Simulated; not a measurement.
# CsMg3 (Pmm2): reference runs

Aim: a first look at CsMg3 with PBE, on the cell as given and on a disturbed one.

All numbers are computed with an electronic-structure code; they aren't measurements. Logs are shortened: lines on timing, memory, paths and dates and some standing lists are left out, and cuts for length are marked.

## 1. The crystal as given

Symmetry: Pmm2, No. 25, orthorhombic system. Conventional cell: a = 3.753 Å, b = 4.901 Å, c = 8.435 Å, α = 90.00°, β = 90.00°, γ = 90.00°. Around Cs (site symmetry mm2) lie 2 Cs at 3.75 Å and 6 Mg at 4.05 to 4.09 Å. Around Mg (site symmetry mm2) lie 6 Mg at 3.15 to 3.17 Å. Around Mg (site symmetry mm2) lie 4 Mg at 3.05 to 3.15 Å. Mg (site symmetry mm2) is surrounded by 6 Mg at 3.05 to 3.17 Å.

The cell comes from a database or a generator and needn't be the stable form of this composition.

## 2. Single point, PBE

The input, input.yaml:

```yaml
crystal:
  lattice:
    - [3.752604, 0.0, 0.0]
    - [0.0, 4.900757, 0.0]
    - [0.0, 0.0, 8.434517]
  atoms:
    - { symbol: Cs, position: [0.5, 0.0, 0.137593] }
    - { symbol: Mg, position: [0.5, 0.5, 0.749038] }
    - { symbol: Mg, position: [0.0, 0.5, 0.44918] }
    - { symbol: Mg, position: [0.0, 0.0, 0.664189] }
hamiltonian:
  xc: pbe
  pseudopotentials: { kind: paw }
kpoints:
  mp_grid: { grid: [7, 6, 3] }
scf:
  occupations: { method: fermi_dirac, width: 0.05 }
output:
  forces: true
  stress: true
  eigenvalues: true
```

Potentials or basis: built-in PAW.

The run is started by

```
dft run input.yaml --threads 2 --pin off --max-ram 5120MiB --backend cpu --events-out ev --progress --plain --runs-dir out
```

The program printed:

```text
Warning: RAYON_NUM_THREADS=2 ignored (pool sized by the plan → 2); use --threads N
Engine: dft, x86_64-unknown-linux-gnu
Pseudopotentials: kind: paw
Pseudopotential: Cs, paw, valence charge 9, recommended cutoff 420 eV (normal), Cs.paw
Pseudopotential: Mg, paw, valence charge 10, recommended cutoff 420 eV (normal), Mg.paw
Functional definition: PBE
  parameter kappa = 0.804
  parameter beta = 0.06672455060314922
  exchange = pbe_x(kappa = kappa, mu = beta*pi^2/3)
  correlation = pbe_c(beta = beta)
Crystal: 4 atoms, lattice volume = 155.116 Å³
Basis set: ecut = 420 eV, 3029 PW (Γ), exchange–correlation on 54×72×120 points (8 copies of the dense FFT grid, shifted against one another)
Bands: 24, of which v1, the nominal top of the filled ones, is band 20 counted from 1 (19 counted from 0)
Symmetry: 4 space group operations
Space group: Pmm2 (ITA 25), of the structure as read, at distance tolerance 5.4e-5 Å
k-points: 32 of 126 (time reversal used)
Non-local potential: Cs, projectors of the file, l = 0: 3, l = 1: 2, l = 2: 2, l = 3: 2
Non-local potential: Mg, projectors of the file, l = 0: 3, l = 1: 2, l = 2: 1
PAW form: soft (Blöchl's): semilocal exchange-correlation on the pseudo side does not see the compensation charge
PAW one-centre angular grid: Cs, 194 points (default); XC on 64 Gauss nodes
PAW one-centre angular grid: Mg, 110 points (default); XC on 64 Gauss nodes
Initial density: superposition of atomic densities (neutral atoms: chi_scale 0, normalization atom), corrected by the library's trained network
Initial wavefunctions: pseudopotential atomic-orbital guess
Functional: x = pbe(κ = 0.804, μ = 0.2195149727645171), c = pbe(β = 0.06672455060314922)
SCF iter   1: F=—  HF=-11441.162902 eV  |F-HF|=—  |Δ(HF+E_count)|=         —  Δρ=1.99e-3  dr2=6.95e-2  ethr=1.77e-3  ⟨swp⟩=7.1  Hψ=3787  notcnv=0
preconditioner: auto → Kerker (q_TF=auto, 2.168 Å⁻¹)  [metal: Δε(μ)=0.023 eV  Ē_g=7.104 eV  σ=0.050 eV  W_gap=0.12  n_scr=24 (ndim 8)  ℏωp=10.5 eV  f_vac=0.000  D(μ)=3.09/eV (n_scr^D=16)]
SCF iter   2: F=—  HF=-11441.157661 eV  |F-HF|=—  |Δ(HF+E_count)|=   5.24e-3  Δρ=1.36e-3  dr2=3.34e-2  ethr=1.78e-4  ⟨swp⟩=1.2  Hψ=1029  notcnv=0
SCF iter   3: F=—  HF=-11441.152597 eV  |F-HF|=—  |Δ(HF+E_count)|=   5.06e-3  Δρ=5.44e-4  dr2=1.93e-3  ethr=8.57e-5  ⟨swp⟩=2.0  Hψ=966  notcnv=0
SCF iter   4: F=—  HF=-11441.152163 eV  |F-HF|=—  |Δ(HF+E_count)|=   4.34e-4  Δρ=2.56e-4  dr2=3.22e-4  ethr=4.94e-6  ⟨swp⟩=2.9  Hψ=1285  notcnv=0
SCF iter   5: F=—  HF=-11441.152112 eV  |F-HF|=—  |Δ(HF+E_count)|=   5.14e-5  Δρ=1.16e-4  dr2=3.15e-5  ethr=8.25e-7  ⟨swp⟩=3.0  Hψ=1354  notcnv=0
SCF iter   6: F=—  HF=-11441.152032 eV  |F-HF|=—  |Δ(HF+E_count)|=   8.01e-5  Δρ=2.52e-5  dr2=2.34e-6  ethr=8.08e-8  ⟨swp⟩=2.0  Hψ=1294  notcnv=0
SCF iter   7: F=—  HF=-11441.152032 eV  |F-HF|=—  |Δ(HF+E_count)|=   1.78e-7  Δρ=8.89e-6  dr2=2.69e-7  ethr=6.00e-9  ⟨swp⟩=2.9  Hψ=1494  notcnv=0
SCF iter   8: F=-11441.152032 eV  HF=-11441.152032 eV  |F-HF|=4.69e-10  |Δ(HF+E_count)|=   4.86e-8  Δρ=3.14e-6  dr2=3.89e-8  ethr=2.56e-10  ⟨swp⟩=6.5  Hψ=3506  notcnv=0
SCF 1 converged in 8 iterations: F = -11441.152032 eV  dr2 = 3.89e-8
SCF converged after 8 iterations
Free energy (F): -11441.152032 eV
Harris-Foulkes:  -11441.152032 eV  (|F-HF|=4.69e-10)
Internal energy: -11441.126628 eV  (E = F + TS)
E sigma→0 (E₀):  -11441.139330 eV
Entropy (-TS):   -0.025404 eV (-6.351 meV/atom)
Fermi energy:    4.236881 eV
--- Per-component energies (eV) ---
  E_band       = -1189.216755
  E_kinetic    = 364.240208
  E_local      = -6157.175214  (includes V_loc(G=0)·N_el)
  E_nonlocal   = 318.644970
  E_hartree    = 2313.146455
  E_xc         = -257.042520
  E_vxc        = -233.148306  (∫ρ·V_xc dr)
  E_paw        = -5945.493240  (= ΣΔE_a)
  E_vpaw       = -108.072305  (= ΣTr[D̂ρ^β])
  E_aug_tail   = -0.000011  (compensation charges beyond the density's cutoff)
  E_ewald      = -2077.447276
  E_smearing   = -0.025404  (= −TS)
  E_closure    = -0.000000  (closes the sum)
  Σ components = -11441.152032   (vs F -11441.152032, Δ=0.00e0)
--- Forces (eV/Å), atoms counted from 1 ---
  atom   1  Cs     0.00000000    -0.00000000    -0.00565466
  atom   2  Mg     0.00000000     0.00000000    -0.05405385
  atom   3  Mg     0.00000000     0.00000000    -0.01535591
  atom   4  Mg    -0.00000000     0.00000000     0.07504927
  max |Σ_I F_I| component: 1.52e-5 eV/Å
--- Stress (GPa, compression-positive) ---
       -0.597871       0.000000      -0.000000
        0.000000       0.621193       0.000000
       -0.000000       0.000000       0.073122
  P = ⅓ Tr σ = 0.0321 GPa (0.321 kbar)
--- Band table (eV; the first three rows and the last of 32) ---
  k-point 0: bands = ["-72.1083", "-72.0737", "-71.9646", "-38.8899", "-38.8570", "-38.8469", "-38.8322", "-38.8318", "-38.8285", "-38.7328", "-38.7164", "-38.7090", "-19.0714", "-5.9060", "-5.8107", "-5.1781", "-1.2597", "1.9501", "3.0476", "4.4337", "5.1869", "6.1466", "6.3159", "6.9297"]
  k-point 1: bands = ["-72.1083", "-72.0737", "-71.9646", "-38.8899", "-38.8570", "-38.8469", "-38.8322", "-38.8318", "-38.8285", "-38.7328", "-38.7164", "-38.7090", "-19.0714", "-5.9106", "-5.8107", "-5.1780", "-1.1529", "1.3503", "3.9887", "4.3418", "5.3831", "5.6474", "6.0547", "6.8516"]
  k-point 2: bands = ["-72.1083", "-72.0737", "-71.9646", "-38.8899", "-38.8568", "-38.8469", "-38.8323", "-38.8319", "-38.8285", "-38.7327", "-38.7164", "-38.7092", "-19.0689", "-5.8961", "-5.8752", "-5.1749", "-1.0834", "2.0217", "3.0545", "3.3345", "5.3893", "6.0419", "6.5434", "7.5215"]
  k-point 31: bands = ["-72.1082", "-72.0736", "-71.9646", "-38.8895", "-38.8566", "-38.8504", "-38.8321", "-38.8309", "-38.8305", "-38.7323", "-38.7181", "-38.7092", "-18.8880", "-6.6616", "-5.7964", "-5.6267", "1.8212", "2.5557", "3.3303", "3.8031", "3.9701", "5.1317", "5.2241", "6.4556"]
```

It took 9.5 s on 2 threads of Intel Xeon at 2.50GHz (Skylake/Cascade Lake), shared host; peak memory 0.43 GiB.

Results:

| Property | Result |
| --- | --- |
| Free energy | -11441.1520 eV |
| Pressure | 0.0 GPa |
| Largest force | 0.075 eV/Å |
| Band gap on the k mesh | none (metal or under the smearing width) |

Forces on the atoms (eV/Å):
```
Cs   0.000  0.000 -0.006
Mg   0.000  0.000 -0.054
Mg   0.000  0.000 -0.015
Mg   0.000  0.000  0.075
```

## 3. Single point, PBE (atoms moved at random, drawn with an rms of 0.05 Å)

The input, input.yaml:

```yaml
crystal:
  lattice:
    - [3.752604, 0.0, 0.0]
    - [0.0, 4.900757, 0.0]
    - [0.0, 0.0, 8.434517]
  atoms:
    - { symbol: Cs, position: [0.493608, 0.005766, 0.136416] }
    - { symbol: Mg, position: [0.502582, 0.499064, 0.746135] }
    - { symbol: Mg, position: [0.002785, 0.496778, 0.450573] }
    - { symbol: Mg, position: [0.005848, 0.00411, 0.662978] }
hamiltonian:
  xc: pbe
  pseudopotentials: { kind: paw }
kpoints:
  mp_grid: { grid: [7, 6, 3] }
scf:
  occupations: { method: fermi_dirac, width: 0.05 }
output:
  forces: true
  stress: true
  eigenvalues: true
```

Potentials or basis: built-in PAW.

The run is started by

```
dft run input.yaml --threads 2 --pin off --max-ram 5120MiB --backend cpu --events-out ev --progress --plain --runs-dir out
```

The program printed:

```text
Warning: RAYON_NUM_THREADS=2 ignored (pool sized by the plan → 2); use --threads N
[... 9 set-up lines as earlier in the session ...]
[... 43 lines left out ...]
  E_ewald      = -2067.543797
  E_smearing   = -0.025152  (= −TS)
  E_closure    = -0.000000  (closes the sum)
  Σ components = -11441.149110   (vs F -11441.149110, Δ=0.00e0)
--- Forces (eV/Å), atoms counted from 1 ---
  atom   1  Cs     0.00926735    -0.02815200     0.00071148
  atom   2  Mg     0.01578999     0.05407700    -0.01400889
  atom   3  Mg    -0.01087494     0.07806919    -0.07542980
  atom   4  Mg    -0.01418362    -0.10399405     0.08871079
  max |Σ_I F_I| component: 1.64e-5 eV/Å
--- Stress (GPa, compression-positive) ---
       -0.430885       0.000547      -0.021253
        0.000547       0.611537      -0.034139
       -0.021253      -0.034139       0.124218
  P = ⅓ Tr σ = 0.1016 GPa (1.016 kbar)
--- Band table (eV; the first three rows and the last of 64) ---
  k-point 0: bands = ["-72.0917", "-72.0590", "-71.9550", "-38.8735", "-38.8404", "-38.8303", "-38.8178", "-38.8174", "-38.8130", "-38.7237", "-38.7064", "-38.6990", "-19.0840", "-5.9151", "-5.8227", "-5.1901", "-1.2748", "1.9640", "3.0607", "4.4161", "5.1763", "6.1390", "6.3343", "6.9301"]
  k-point 1: bands = ["-72.0917", "-72.0590", "-71.9550", "-38.8735", "-38.8404", "-38.8303", "-38.8178", "-38.8174", "-38.8130", "-38.7237", "-38.7064", "-38.6990", "-19.0840", "-5.9196", "-5.8227", "-5.1901", "-1.1701", "1.3665", "4.0017", "4.3273", "5.3775", "5.6498", "6.0477", "6.8689"]
  k-point 2: bands = ["-72.0917", "-72.0590", "-71.9550", "-38.8735", "-38.8402", "-38.8302", "-38.8178", "-38.8174", "-38.8130", "-38.7236", "-38.7065", "-38.6993", "-19.0815", "-5.9053", "-5.8867", "-5.1870", "-1.0990", "2.0356", "3.0431", "3.3454", "5.4040", "6.0366", "6.5338", "7.5183"]
  k-point 63: bands = ["-72.0916", "-72.0589", "-71.9550", "-38.8731", "-38.8396", "-38.8337", "-38.8175", "-38.8164", "-38.8150", "-38.7234", "-38.7085", "-38.6995", "-18.9072", "-6.6986", "-5.6624", "-5.6582", "0.8200", "2.3662", "3.4134", "4.5838", "4.8724", "5.3373", "6.0425", "6.5706"]
```

Wall time 18 s (2 threads of Intel Xeon at 2.50GHz (Skylake/Cascade Lake), shared host); peak memory 0.5 GiB.

What came out:

```
Free energy            : -11441.1491 eV
Pressure               : 0.1 GPa
Largest force          : 0.137 eV/Å
Band gap on the k mesh : none (metal or under the smearing width)
```

Forces on the atoms (eV/Å):
```
Cs   0.009 -0.028  0.001
Mg   0.016  0.054 -0.014
Mg  -0.011  0.078 -0.075
Mg  -0.014 -0.104  0.089
```

Stress tensor (GPa, compression positive):
```
-0.43  0.00 -0.02
 0.00  0.61 -0.03
-0.02 -0.03  0.12
```

The run has no spin-orbit coupling, so splittings on Cs are missing.
